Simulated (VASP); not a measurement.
# Ga2S3 (Cc) in VASP: notebook, part 2 of 2

VASP 6.6.1. Earlier steps stand in the parts before.

**4. Single point, PBE**

Contents of INCAR:

```
ALGO = Fast ; EDIFF = 1E-6
ENCUT = 520 ; GGA = PE
ISIF = 2 ; ISMEAR = -1
LASPH = True ; LCHARG = False
LREAL = False ; LWAVE = False
NBANDS = 55 ; NELM = 100
PREC = Accurate ; SIGMA = 0.1
```

Contents of KPOINTS:

```
k-points
0
Gamma
  5 5 4
```

Contents of POSCAR:

```
Ga2S3
1.0
    0.0000000000      6.4098820000      0.0000000000
    5.5664230000     -3.2049410000      0.0000000000
    3.6423760000      0.0000000000     -6.0214000000
Ga S
4 6
Direct
    0.4444700000      0.0842600000      0.8748800000
    0.6397900000      0.0842600000      0.3748800000
    0.1323200000      0.4005200000      0.8844100000
    0.2682000000      0.4005200000      0.3844100000
    0.0811000000      0.9900000000      0.0162000000
    0.9089000000      0.9900000000      0.5162000000
    0.2453000000      0.6756000000      0.5001000000
    0.4303000000      0.6756000000      0.0001000000
    0.7581000000      0.3482000000      0.9916000000
    0.5901000000      0.3482000000      0.4916000000
```

Potentials or basis: VASP PAW PBE potentials, release 64 (Ga_d, S).

Command:

```console
> cat potpaw_PBE.64/Ga_d/POTCAR potpaw_PBE.64/S/POTCAR > POTCAR
> mpirun -np 1 vasp_std > vasp.out
```

OUTCAR:

```text
EDIFF = 1E-6
   ENCUT = 520
   GGA = PE
   ISIF = 2
   ISMEAR = -1
   LASPH = True
   LREAL = False
   NELM = 100
   PREC = Accurate

 ion  position               nearest neighbor table
   1  0.444  0.084  0.875-   5 2.20  10 2.31   8 2.32   9 2.33
   2  0.640  0.084  0.375-   6 2.20   9 2.31   7 2.32  10 2.33
   3  0.132  0.401  0.884-   5 2.21   8 2.31   7 2.32   9 2.32
   4  0.268  0.401  0.384-   6 2.21   7 2.31   8 2.32  10 2.32
   5  0.081  0.990  0.016-   1 2.20   3 2.21
   6  0.909  0.990  0.516-   2 2.20   4 2.21
   7  0.245  0.676  0.500-   4 2.31   2 2.32   3 2.32
   8  0.430  0.676  0.000-   3 2.31   1 2.32   4 2.32
   9  0.758  0.348  0.992-   2 2.31   3 2.32   1 2.33
  10  0.590  0.348  0.492-   1 2.31   4 2.32   2 2.33

  LATTYP: Found a base centered monoclinic cell.
 ALAT       =    11.1328460000
 B/A-ratio  =     0.5757631068
 C/A-ratio  =     0.6321241190
 COS(beta)  =    -0.5175784823

  Lattice vectors:

 A1 = (  -5.5664230000,  -3.2049410000,   0.0000000000)
 A2 = (  -5.5664230000,   3.2049410000,   0.0000000000)
 A3 = (   3.6423760000,   0.0000000000,  -6.0214000000)

Analysis of symmetry for initial positions (statically):
=====================================================================
 Subroutine PRICEL returns:
 Original cell was already a primitive cell.

 Routine SETGRP: Setting up the symmetry group for a
 base centered monoclinic supercell.

 Subroutine GETGRP returns: Found  2 space group operations
 (whereof  1 operations were pure point group operations)
 out of a pool of  4 trial point group operations.

The static configuration has the point symmetry C_1 .
 The point group associated with its full space group is C_1h.

Analysis of symmetry for dynamics (positions and initial velocities):
[... 153 lines left out ...]
   GGA     = PE    functional components
   LHFCALC =     F    Hartree Fock is set to
   AEXX    =    0.0000 exact exchange contribution
   IVDW    =     0    specifies the selected vdW correction
   LEPSILON=     F    determine dielectric tensor
   LRPA    =     F    only Hartree local field effects (RPA)
 non-spin polarized calculation
 RMM-DIIS sequential band-by-band and
  energy-cutoff  :      520.00
  volume of cell :      214.84
 maximum number of plane-waves:      5810
   NGX = 23   NGY = 23   NGZ = 27

 number of electron      88.0000009 magnetization

 Free energy of the ion-electron system (eV)
  ---------------------------------------------------
  ext. energy  EPLUGINS =         0.00000000
  ---------------------------------------------------
  free energy    TOTEN  =       -42.90152756 eV

  energy without entropy =      -42.90151343  energy(sigma->0) =      -42.90152050

 E-fermi :   4.5697     XC(G=0):  -9.4149

 val. band max:        3.5198566411   @ k =   0.0000   0.0000   0.0000
 cond. band min:       5.3910175930   @ k =   0.0000   0.0000   0.0000
 fundamental gap:      1.8711609519
 Fermi energy:         4.5696828714

 k-point     1 :       0.0000    0.0000    0.0000
  band No.  band energies     occupation
      1     -11.4843      2.00000
      2     -11.4586      2.00000
      3     -11.4568      2.00000
      4     -11.4143      2.00000
      5     -11.3645      2.00000
      6     -11.2080      2.00000
[... 1381 lines left out ...]
     54       9.4827      0.00000
     55       9.8753      0.00000

 [... further k-points ...]

------------------------ aborting loop because EDIFF is reached ----------------------------------------

  FORCE on cell =-STRESS in cart. coord.  units (eV):
  Direction    XX          YY          ZZ          XY          YZ          ZX
  --------------------------------------------------------------------------------------
  -------------------------------------------------------------------------------------
  Total        3.7494625      4.0469419      3.8794460      0.0000000      0.0000000      0.2525742
  in kB       27.9612045     30.1796249     28.9305426      0.0000000      0.0000000      1.8835440
  external PRESSURE =      29.0237907 kB  Pullay stress =       0.0000000 kB

 VOLUME and BASIS-vectors are now :
 -----------------------------------------------------------------------------
  energy-cutoff  :      520.00
  volume of cell :      214.84
      direct lattice vectors                 reciprocal lattice vectors
     0.000000000  6.409882000  0.000000000     0.089824291  0.156009112  0.054335178
     5.566423000 -3.204941000  0.000000000     0.179648582  0.000000000  0.108670356
     3.642376000  0.000000000 -6.021400000     0.000000000  0.000000000 -0.166074335

 POSITION                                       TOTAL-FORCE (eV/Angst)
 -----------------------------------------------------------------------------------
      3.65567      2.57895     -5.26800        -0.025274      0.039208     -0.017859
      1.83448      3.83093     -2.25730        -0.025274     -0.039208     -0.017859
      5.45082     -0.43549     -5.32539         0.004580      0.035853     -0.025935
      3.62963      0.43549     -2.31469         0.004580     -0.035853     -0.025935
      5.56977     -2.65305     -0.09755        -0.113010     -0.116267     -0.148056
      7.39095      2.65305     -3.10825        -0.113010      0.116267     -0.148056
      5.58223     -0.59291     -3.01130         0.021037     -0.157703      0.084365
      3.76104      0.59291     -0.00060         0.021037      0.157703      0.084365
      5.55001      3.74337     -5.97082         0.112667     -0.091858      0.107486
      3.72882      2.66651     -2.96012         0.112667      0.091858      0.107486
 -----------------------------------------------------------------------------------
    total drift:                                0.000638      0.000008      0.001294

  FREE ENERGIE OF THE ION-ELECTRON SYSTEM (eV)
  ---------------------------------------------------
  free  energy   TOTEN  =       -42.9015275638 eV

  energy  without entropy=      -42.9015134274  energy(sigma->0) =      -42.90152050
```

OSZICAR:

```text
N       E                     dE             d eps       ncg     rms          rms(c)
DAV:   1     0.942618276445E+03    0.94262E+03   -0.38546E+04  4069   0.221E+03
DAV:   2     0.134673494357E+03   -0.80794E+03   -0.77184E+03  3982   0.659E+02
DAV:   3    -0.307143574700E+02   -0.16539E+03   -0.16073E+03  4306   0.193E+02
DAV:   4    -0.443212757757E+02   -0.13607E+02   -0.13505E+02  4860   0.576E+01
DAV:   5    -0.447615481700E+02   -0.44027E+00   -0.43943E+00  5012   0.104E+01    0.158E+01
RMM:   6    -0.430004239668E+02    0.17611E+01   -0.32805E+00  5376   0.764E+00    0.107E+01
RMM:   7    -0.429337204795E+02    0.66703E-01   -0.23344E+00  5360   0.413E+00    0.416E+00
RMM:   8    -0.429013298021E+02    0.32391E-01   -0.31582E-01  4934   0.314E+00    0.350E-01
RMM:   9    -0.428997534875E+02    0.15763E-02   -0.68617E-02  5556   0.144E+00    0.216E-01
RMM:  10    -0.429010966497E+02   -0.13432E-02   -0.15641E-02  6127   0.568E-01    0.123E-01
RMM:  11    -0.429013502443E+02   -0.25359E-03   -0.28158E-03  5632   0.302E-01    0.733E-02
RMM:  12    -0.429015027850E+02   -0.15254E-03   -0.11821E-03  6019   0.165E-01    0.192E-02
RMM:  13    -0.429015174611E+02   -0.14676E-04   -0.29993E-04  6310   0.822E-02    0.251E-02
RMM:  14    -0.429015279794E+02   -0.10518E-04   -0.10897E-04  5504   0.501E-02    0.110E-02
RMM:  15    -0.429015265960E+02    0.13834E-05   -0.31201E-05  5514   0.309E-02    0.591E-03
RMM:  16    -0.429015274482E+02   -0.85223E-06   -0.12498E-05  4504   0.163E-02    0.213E-03
RMM:  17    -0.429015275638E+02   -0.11563E-06   -0.36179E-06  3431   0.112E-02
   1 F= -.42901528E+02 E0= -.42901520E+02  d E =-.141365E-04
```

Wall time 4.5 min (1 thread of Intel Xeon 6975P-C (Granite Rapids), shared host); peak memory 0.51 GiB.

Results:

* Free energy: -42.9015 eV
* Pressure: 2.9 GPa
* Largest force: 0.220 eV/Å
* Band gap on the k mesh: 1.87 eV, direct

Forces in eV/Å, atoms in the order of the input:
```
Ga  -0.025  0.039 -0.018
Ga  -0.025 -0.039 -0.018
Ga   0.005  0.036 -0.026
Ga   0.005 -0.036 -0.026
S   -0.113 -0.116 -0.148
S   -0.113  0.116 -0.148
S    0.021 -0.158  0.084
S    0.021  0.158  0.084
S    0.113 -0.092  0.107
S    0.113  0.092  0.107
```

Levels at points of the mesh, in eV from the valence-band top:
| k point | band 42 | band 43 | band 44 | band 45 | band 46 | band 47 |
| --- | --- | --- | --- | --- | --- | --- |
| (0.00, 0.00, 0.00) | -0.68 | -0.53 | 0.00 | 1.87 | 2.38 | 3.14 |
| (0.00, 0.00, 0.50) | -1.13 | -0.60 | -0.60 | 2.96 | 2.96 | 3.76 |

**5. Overview**

```csv
k mesh,further INCAR settings,gap on the mesh (eV),pressure (GPa),largest force (eV/Å)
4 × 4 × 3,ALGO = Fast; EDIFF = 1e-07; NBANDS = 55,1.87,2.9,0.22
6 × 6 × 4,ALGO = Fast; EDIFF = 1e-06; NBANDS = 55,1.87,2.9,0.22
5 × 5 × 4,ALGO = Fast; EDIFF = 1e-06; NBANDS = 55,1.87,2.9,0.22
```

Alike in all rows: task single point; level PBE; potentials or basis VASP PAW PBE potentials, release 64 (Ga_d, S); no spin polarisation; cell as given; cutoff (eV) 520; smearing fermi-dirac 0.1 eV.

On the cell as given the gap runs from 1.87 eV (PBE) to 1.87 eV (PBE); the meshes differ, which moves gaps too.

Absolute energies hang on the potentials; compare differences alone.
